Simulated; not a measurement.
YRh2: pressure against volume

YRh2, Fd-3m, a = 7.546 Å. The structure is a COD entry; whether it is the stable form wasn't checked. The program: PBE, PAW, 420 eV, Γ-centred 8×8×8 mesh on 6 atoms, Gaussian smearing 0.10 eV; no spin polarisation. Symmetry fixes shape and atoms, so the cell is only scaled; pressure is positive in compression.

| V (Å³/atom) | P (GPa) |
| --- | --- |
| 15.757 | 26.36 |
| 16.294 | 18.01 |
| 16.831 | 10.97 |
| 17.368 | 5.02 |
| 17.906 | 0.00 |
| 18.443 | ? |
| 18.980 | -7.83 |
| 19.696 | -11.74 |

Q: Take V0 = 17.906 Å³/atom, fit the third-order Birch–Murnaghan form to the other rows, and predict the missing pressure.

A: With the Eulerian strain f = ½[(V0/V)^(2/3) − 1] and y = P/[3f(1 + 2f)^(5/2)], the form is the line y = B0 + 1.5 B0 (B0′ − 4) f. Rows (f, y): 0.04449, 159.6; 0.03246, 158.0; 0.02107, 156.5; 0.01027, 154.9; -0.01904, 151.1; -0.03077, 149.1. Means f = 0.009747, y = 154.87; Σ(Δf)² = 0.004322, ΣΔfΔy = 0.5962; the slope is their ratio. y = 153.5 + 138.0 f GPa, so B0 = 153.5 GPa and B0′ = 4 + 2 × (138.0)/(3 × 153.5) = 4.60. At V = 18.443, f = -0.00975, y = 152.15 and P = -4.24 GPa. The run gave -4.25 GPa, so the fit is 0.01 GPa too high, within twice the rms miss on the fitted rows (0.009 GPa).

Wall-clock times with 6 atoms in the input, where recorded: PBE single point (7 runs), 6.4 to 11 s each; PBE cell relaxation, 44 s. They ran on one thread (processor not recorded). Each time covers all that its run computed. The program was a development build.
